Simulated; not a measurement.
# AlGaN2 (P3m1): further runs

One crystal, AlGaN2, is run at these levels: LDA, PBE, PBEsol, r2SCAN; tasks: band structure, single point, equation of state.

Program: an electronic-structure code. These are calculated values, not measurements. Logs are shortened: lines on timing, memory, paths and dates and some standing lists are left out, and cuts for length are marked.

## 1. The structure

The structure is trigonal, space group P3m1 (No. 156). Conventional cell: a = 3.145 Å, b = 3.145 Å, c = 5.097 Å, α = 90.00°, β = 90.00°, γ = 120.00°. Ga (site symmetry 3m) is surrounded by 4 N at 1.93 to 1.96 Å. Al (site symmetry 3m) has 4 N at 1.89 to 1.90 Å as nearest neighbours. Around N (site symmetry 3m) lie 1 Al at 1.89 Å and 3 Ga at 1.93 Å. N (site symmetry 3m) is surrounded by 3 Al at 1.90 Å and 1 Ga at 1.96 Å.

The cell comes from a database or a generator and needn't be the stable form of this composition.

## 2. Band structure, LDA

The input, input.yaml:

```yaml
crystal:
  lattice:
    - [3.1452826441, 0.0, 0.0]
    - [-1.572641322, 2.7238946718, 0.0]
    - [0.0, 0.0, 5.09689373]
  atoms:
    - { symbol: Ga, position: [0.6666666667, 0.3333333333, 0.49717421] }
    - { symbol: Al, position: [0.0, 0.0, 0.99926377] }
    - { symbol: "N", position: [0.0, 0.0, 0.62815839] }
    - { symbol: "N", position: [0.6666666667, 0.3333333333, 0.11180364] }
hamiltonian:
  xc: lda
  pseudopotentials: { kind: paw }
kpoints:
  mp_grid: { grid: [10, 10, 5] }
  band_path:
    path:
      - [[0.0, 0.0, 0.0], [0.5, 0.0, 0.0], [0.3333333333, 0.3333333333, 0.0], [0.0, 0.0, 0.0], [0.0, 0.0, 0.5], [0.5, 0.0, 0.5], [0.3333333333, 0.3333333333, 0.5], [0.0, 0.0, 0.5]]
      - [[0.5, 0.0, 0.5], [0.5, 0.0, 0.0]]
      - [[0.3333333333, 0.3333333333, 0.0], [0.3333333333, 0.3333333333, 0.5]]
    npoints: 14
scf:
  occupations: { method: fermi_dirac, width: 0.05 }
  n_extra_bands: 10
output:
  forces: true
  stress: true
  eigenvalues: true
  fatbands: true
```

Potentials or basis: built-in PAW.

Launch:

```console
> dft run input.yaml --threads 2 --pin off --max-ram 5632MiB --backend cpu --events-out ev --progress --plain --runs-dir out
```

The program printed:

```text
Warning: RAYON_NUM_THREADS=2 ignored (pool sized by the plan → 2); use --threads N
scf.n_extra_bands = 10 over 13 filled bands (N_el = 26.0): the run solves 23 bands
Engine: dft, x86_64-unknown-linux-gnu
Pseudopotentials: kind: paw
Pseudopotential: Ga, paw, valence charge 13, recommended cutoff 420 eV (normal), Ga.paw
Pseudopotential: Al, paw, valence charge 3, recommended cutoff 420 eV (normal), Al.paw
Pseudopotential: N, paw, valence charge 5, recommended cutoff 420 eV (normal), N.paw
Functional definition: SPW92
  exchange = slater_x
  correlation = pw_c
Crystal: 4 atoms, lattice volume = 43.667 Å³
Basis set: ecut = 420 eV, 845 PW (Γ)
Bands: 23, of which v1, the nominal top of the filled ones, is band 13 counted from 1 (12 counted from 0)
Symmetry: 6 space group operations
Space group: P3m1 (ITA 156), of the structure as read, at distance tolerance 3.5e-5 Å
k-points: 58 of 500 (time reversal used)
Non-local potential: Ga, projectors of the file, l = 0: 2, l = 1: 2, l = 2: 3, l = 3: 1
Non-local potential: Al, projectors of the file, l = 0: 2, l = 1: 2, l = 2: 1
Non-local potential: N, projectors of the file, l = 0: 2, l = 1: 2, l = 2: 1
PAW form: soft (Blöchl's): semilocal exchange-correlation on the pseudo side does not see the compensation charge
PAW frozen core: Ga, regenerated for the run's functional, and the local potential with it (the file was generated under x = pbe(κ = 0.804, μ = 0.2195149727645171), c = pbe(β = 0.06672455060314922))
PAW frozen core: Al, regenerated for the run's functional, and the local potential with it (the file was generated under x = pbe(κ = 0.804, μ = 0.2195149727645171), c = pbe(β = 0.06672455060314922))
PAW frozen core: N, regenerated for the run's functional, and the local potential with it (the file was generated under x = pbe(κ = 0.804, μ = 0.2195149727645171), c = pbe(β = 0.06672455060314922))
PAW one-centre angular grid: Ga, 590 points (default); XC on 64 Gauss nodes
PAW one-centre angular grid: Al, 110 points (default); XC on 64 Gauss nodes
PAW one-centre angular grid: N, 110 points (default); XC on 64 Gauss nodes
Initial density: superposition of atomic densities (neutral atoms: chi_scale 0, normalization atom), corrected by the library's trained network
Initial wavefunctions: pseudopotential atomic-orbital guess
Functional: x = slater, c = lda
SCF iter   1: F=—  HF=-4971.923127 eV  |F-HF|=—  |Δ(HF+E_count)|=         —  Δρ=1.18e-2  dr2=6.48e-2  ethr=1.77e-3  ⟨swp⟩=5.2  Hψ=6323  notcnv=0  defer=8
preconditioner: auto → none  [insulator: Δε(μ)=2.816 eV  Ē_g=18.918 eV  σ=0.050 eV  W_gap=1.00  n_scr=10 (ndim 8)  ℏωp=28.7 eV  f_vac=0.000  D(μ)=0.00/eV (n_scr^D=0)  ε∞_Penn≈3.3]
SCF iter   2: F=—  HF=-4971.906324 eV  |F-HF|=—  |Δ(HF+E_count)|=   1.68e-2  Δρ=4.23e-3  dr2=9.17e-3  ethr=2.49e-4  ⟨swp⟩=2.0  Hψ=2224  notcnv=0  defer=132
SCF iter   3: F=—  HF=-4971.903651 eV  |F-HF|=—  |Δ(HF+E_count)|=   2.67e-3  Δρ=9.31e-4  dr2=2.57e-4  ethr=3.53e-5  ⟨swp⟩=2.4  Hψ=1959  notcnv=0  defer=132
SCF iter   4: F=—  HF=-4971.903506 eV  |F-HF|=—  |Δ(HF+E_count)|=   1.45e-4  Δρ=3.04e-4  dr2=3.30e-5  ethr=9.87e-7  ⟨swp⟩=2.4  Hψ=1909  notcnv=0  defer=132
SCF iter   5: F=—  HF=-4971.903491 eV  |F-HF|=—  |Δ(HF+E_count)|=   1.46e-5  Δρ=4.83e-5  dr2=2.40e-6  ethr=1.27e-7  ⟨swp⟩=2.4  Hψ=1954  notcnv=0  defer=132
SCF iter   6: F=—  HF=-4971.903490 eV  |F-HF|=—  |Δ(HF+E_count)|=   7.14e-7  Δρ=2.10e-5  dr2=2.31e-7  ethr=9.21e-9  ⟨swp⟩=2.9  Hψ=1905  notcnv=0  defer=132
SCF iter   7: F=-4971.903490 eV  HF=-4971.903490 eV  |F-HF|=8.29e-9  |Δ(HF+E_count)|=   7.48e-8  Δρ=3.82e-6  dr2=9.82e-9  ethr=3.85e-10  ⟨swp⟩=7.8  Hψ=5574  notcnv=0
SCF 1 converged in 7 iterations: F = -4971.903490 eV  dr2 = 9.82e-9
NSCF: frozen V_eff on 129 k-points
SCF converged after 7 iterations
Free energy (F): -4971.903490 eV
Harris-Foulkes:  -4971.903490 eV  (|F-HF|=8.29e-9)
Internal energy: -4971.903490 eV  (E = F + TS)
E sigma→0 (E₀):  -4971.903490 eV
Fermi energy:    9.691246 eV
--- Per-component energies (eV) ---
  E_band       = -6.885544
  E_kinetic    = 405.447449
  E_local      = -2562.307522  (includes V_loc(G=0)·N_el)
  E_nonlocal   = 535.043488
  E_hartree    = 1161.127204
  E_xc         = -228.286800
  E_vxc        = -241.622033  (∫ρ·V_xc dr)
  E_paw        = -2597.055134  (= ΣΔE_a)
  E_vpaw       = -465.698615  (= ΣTr[D̂ρ^β])
  E_aug_tail   = 0.000123  (compensation charges beyond the density's cutoff)
  E_ewald      = -1687.816583
  E_core_change = 1.944285  (= ΣΔE_core)
  E_smearing   = -0.000000  (= −TS)
  E_closure    = -0.000000  (closes the sum)
  Σ components = -4971.903490   (vs F -4971.903490, Δ=0.00e0)
--- Forces (eV/Å), atoms counted from 1 ---
  atom   1  Ga    -0.00000000    -0.00000000     0.01277649
  atom   2  Al     0.00000000     0.00000000     0.02488636
  atom   3  N     -0.00000000     0.00000000    -0.17767062
  atom   4  N      0.00000000     0.00000000     0.13997869
  max |Σ_I F_I| component: 2.91e-5 eV/Å
--- Stress (GPa, compression-positive) ---
       -5.065836       0.000000       0.000000
        0.000000      -5.065836      -0.000000
        0.000000      -0.000000      -4.846868
  P = ⅓ Tr σ = -4.9928 GPa (-49.928 kbar)
--- Band table (eV; the first three rows and the last of 58) ---
  k-point 0: bands = ["-7.3172", "-6.1097", "-5.0901", "-5.0901", "-4.8211", "-4.8211", "-3.8886", "1.5553", "7.1067", "7.1067", "8.0864", "8.2054", "8.2054", "11.0967", "13.6722", "17.7780", "18.5832", "18.5832", "19.9120", "20.2925", "20.2925", "22.7676", "23.0730"]
  k-point 1: bands = ["-7.1949", "-6.1470", "-5.0902", "-5.0902", "-4.8215", "-4.8215", "-4.1886", "2.1628", "7.1665", "7.1665", "7.2006", "8.1412", "8.1412", "11.8154", "13.7641", "17.5303", "18.5566", "18.5566", "19.0032", "19.9719", "19.9719", "23.4206", "23.5539"]
  k-point 2: bands = ["-6.9183", "-6.2717", "-5.0903", "-5.0903", "-4.8223", "-4.8223", "-4.6346", "3.5255", "5.6153", "7.2845", "7.2845", "8.0150", "8.0150", "12.8536", "13.8518", "17.0958", "17.8833", "18.6059", "18.6059", "19.4262", "19.4262", "24.4689", "24.7963"]
  k-point 57: bands = ["-6.3037", "-5.4608", "-4.9932", "-4.9038", "-4.8409", "-4.0191", "-3.0374", "2.0986", "3.1665", "3.9760", "4.6778", "6.6862", "6.9985", "14.3784", "14.9179", "15.5860", "16.1981", "17.8806", "19.1684", "20.8585", "22.3794", "22.9406", "23.6542"]
```

Wall time 14 s (2 threads of Intel Xeon at 2.50GHz (Skylake/Cascade Lake), shared host); peak memory 0.39 GiB.

What came out:

| Item | Value |
| --- | --- |
| Free energy | -4971.9035 eV |
| Pressure | -5.0 GPa |
| Largest force | 0.178 eV/Å |
| Band gap on the k mesh | 2.89 eV, direct |
| Band gap along the path | 2.89 eV, direct |

Forces in eV/Å, atoms in the order of the input:
```
Ga   0.000  0.000  0.013
Al   0.000  0.000  0.025
N    0.000  0.000 -0.178
N    0.000  0.000  0.140
```

Levels at the corners of the path, in eV from the valence-band top:
| point | band 11 | band 12 | band 13 | band 14 | band 15 | band 16 |
| --- | --- | --- | --- | --- | --- | --- |
| Γ | -0.12 | 0.00 | 0.00 | 2.89 | 5.47 | 9.57 |
| M | -2.46 | -2.11 | -0.86 | 5.11 | 5.76 | 6.69 |
| K | -2.92 | -2.67 | -2.63 | 4.87 | 8.12 | 8.20 |
| Γ | -0.12 | 0.00 | 0.00 | 2.89 | 5.47 | 9.57 |
| A | -0.90 | -0.22 | -0.22 | 4.86 | 5.63 | 8.81 |
| L | -1.84 | -1.64 | -1.43 | 4.44 | 4.99 | 7.63 |
| H | -3.97 | -1.30 | -1.11 | 6.45 | 6.84 | 7.16 |
| A | -0.90 | -0.22 | -0.22 | 4.86 | 5.63 | 8.81 |
| L | -1.84 | -1.64 | -1.43 | 4.44 | 4.99 | 7.63 |
| M | -2.46 | -2.11 | -0.86 | 5.11 | 5.76 | 6.69 |
| K | -2.92 | -2.67 | -2.63 | 4.87 | 8.12 | 8.20 |
| H | -3.97 | -1.30 | -1.11 | 6.45 | 6.84 | 7.16 |

Caveat: the pressure holds a Pulay correction of +0.7 GPa for the finite cutoff; the PAW data sets come from PBE, with cores solved anew for the run's functional, which leaves a small shift of forces and pressure.

## 3. Band structure, PBE

Edit input.yaml of step 2 so:

```diff
@@ -11,3 +11,3 @@
 hamiltonian:
-  xc: lda
+  xc: pbe
   pseudopotentials: { kind: paw }
@@ -28,2 +28,2 @@
   eigenvalues: true
-  fatbands: true
+  fatbands: false
```

Potentials or basis: built-in PAW.

Launch:

```console
> dft run input.yaml --threads 2 --pin off --max-ram 5632MiB --backend cpu --events-out ev --progress --plain --runs-dir out
```

It took 11 s on 2 threads of Intel Xeon at 2.50GHz (Skylake/Cascade Lake), shared host; peak memory 0.4 GiB.

Results (log left out):

* Free energy: -5092.1177 eV
* Pressure: 5.0 GPa
* Largest force: 0.027 eV/Å
* Band gap on the k mesh: 2.88 eV, direct
* Band gap along the path: 2.88 eV, direct

Forces in eV/Å, atoms in the order of the input:
```
Ga   0.000  0.000 -0.006
Al   0.000  0.000  0.027
N    0.000  0.000  0.001
N    0.000  0.000 -0.022
```

Stress tensor (GPa, compression positive):
```
5.01 0.00 0.00
0.00 5.01 0.00
0.00 0.00 5.11
```

Levels at the corners of the path, in eV from the valence-band top:
```
point  band 9  band 10  band 11  band 12  band 13  band 14  band 15  band 16  band 17  band 18
    Γ   -1.12    -1.12    -0.13     0.00     0.00     2.88     5.55     9.70    10.56    10.56
    M   -4.65    -3.85    -2.45    -2.09    -0.87     5.25     5.87     6.79     9.75    10.57
    K   -5.09    -4.05    -2.89    -2.66    -2.61     5.01     8.26     8.32     8.76    10.57
    Γ   -1.12    -1.12    -0.13     0.00     0.00     2.88     5.55     9.70    10.56    10.56
    A   -3.09    -0.92    -0.92    -0.21    -0.21     4.92     5.65     8.98     9.65    10.61
    L   -5.71    -1.95    -1.84    -1.63    -1.43     4.54     5.10     7.80     9.06    10.29
    H   -4.97    -4.18    -3.95    -1.31    -1.10     6.57     6.96     7.26     7.66     9.88
    A   -3.09    -0.92    -0.92    -0.21    -0.21     4.92     5.65     8.98     9.65    10.61
    L   -5.71    -1.95    -1.84    -1.63    -1.43     4.54     5.10     7.80     9.06    10.29
    M   -4.65    -3.85    -2.45    -2.09    -0.87     5.25     5.87     6.79     9.75    10.57
    K   -5.09    -4.05    -2.89    -2.66    -2.61     5.01     8.26     8.32     8.76    10.57
    H   -4.97    -4.18    -3.95    -1.31    -1.10     6.57     6.96     7.26     7.66     9.88
```

Caveat: the pressure holds a Pulay correction of +0.5 GPa for the finite cutoff.

(Continued in part 2 of 2.)
